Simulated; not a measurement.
# GaN: Fermi surface or band edges

Is GaN a metal, and what do its states look like over the zone? Levels and slopes are computed on a dense mesh; the geometry is as given.

Method: DFT PBE, spin-orbit coupling, plane waves, PAW; levels and slopes on a dense k mesh at the converged density.

## 1. The starting structure

It takes space group F-43m (No. 216, cubic). The conventional cell has a = 4.507 Å, b = 4.507 Å, c = 4.507 Å, α = 90.00°, β = 90.00°, γ = 90.00°. Around Ga (site symmetry -43m) lie 4 N at 1.95 Å. Around N (site symmetry -43m) lie 4 Ga at 1.95 Å.

Coordinates:

```cif
data_structure
_symmetry_space_group_name_H-M 'F-43m'
_symmetry_Int_Tables_number 216
_cell_length_a 4.5070
_cell_length_b 4.5070
_cell_length_c 4.5070
_cell_angle_alpha 90.000
_cell_angle_beta 90.000
_cell_angle_gamma 90.000
_cell_volume 91.55
loop_
_atom_site_label
_atom_site_type_symbol
_atom_site_symmetry_multiplicity
_atom_site_Wyckoff_symbol
_atom_site_fract_x
_atom_site_fract_y
_atom_site_fract_z
_atom_site_occupancy
Ga1 Ga 4 a 0.00000 0.00000 0.00000 1
N1 N 4 d 0.25000 0.25000 0.75000 1
```

The structure comes from the Materials Project (structure only) and is not relaxed.

## 2. Self-consistency and the dense mesh

input.yaml reads:

```yaml
crystal:
  lattice:
    - [0.0, 2.25350061, 2.25350061]
    - [2.25350061, 0.0, 2.25350061]
    - [2.25350061, 2.25350061, 0.0]
  atoms:
    - { symbol: Ga, position: [0.0, 0.0, 0.0] }
    - { symbol: "N", position: [0.25, 0.25, 0.25] }
basis:
  ecutwfc: 420
kpoints:
  mp_grid: { grid: [16, 16, 16] }
hamiltonian:
  xc: pbe
scf:
  occupations: { method: gaussian, width: 0.05 }
output:
  forces: true
  eigenvalues: true
  eigenstates:
    nscf_kmesh: { grid: [28, 28, 28] }
    top_band: c12
    de_dk: true
    localisation: true
  stress: true
checkpoint:
  write: ck
  compress: false
  write_wavefunctions: false
  write_every: 100000
magnetization:
  noncollinear: true
  spin_orbit: true
```

Command:

```
> dft run input.yaml --threads 1 --pin off --max-ram 3072MiB --backend cpu --events-out ev --progress --plain --runs-dir out
```

Q: Predict the outcome of this session. Wanted: gap; valence top; conduction bottom.

As calculated:

| quantity | value |
| --- | --- |
| gap | 1.71 eV, direct |
| valence top | one maximum at Γ, four bands meeting there, with masses along x of 0.23 and 0.91 mₑ |
| conduction bottom | one minimum at Γ, mass 0.15 mₑ in all directions |

In words: The gap is direct, 1.71 eV at this level of theory (semilocal functionals give gaps that are too small). A measured gap of GaN is 3.299 eV (direct; 0 K; a printed reference work, textbook); the calculated 1.71 eV misses it by -1.59 eV. The geometry is not relaxed, and temperature is missing.

**Sources of the measured values.**

A printed reference work, textbook reports, for a bulk crystal of GaN at 0 K: band gap 3.299 eV (direct).

Run time: the run behind this (2 atoms in its input) took 84 s of wall time on one thread of Arm Neoverse V2, with a peak memory of 0.62 GiB. The host was shared with other jobs. The program was a development build.
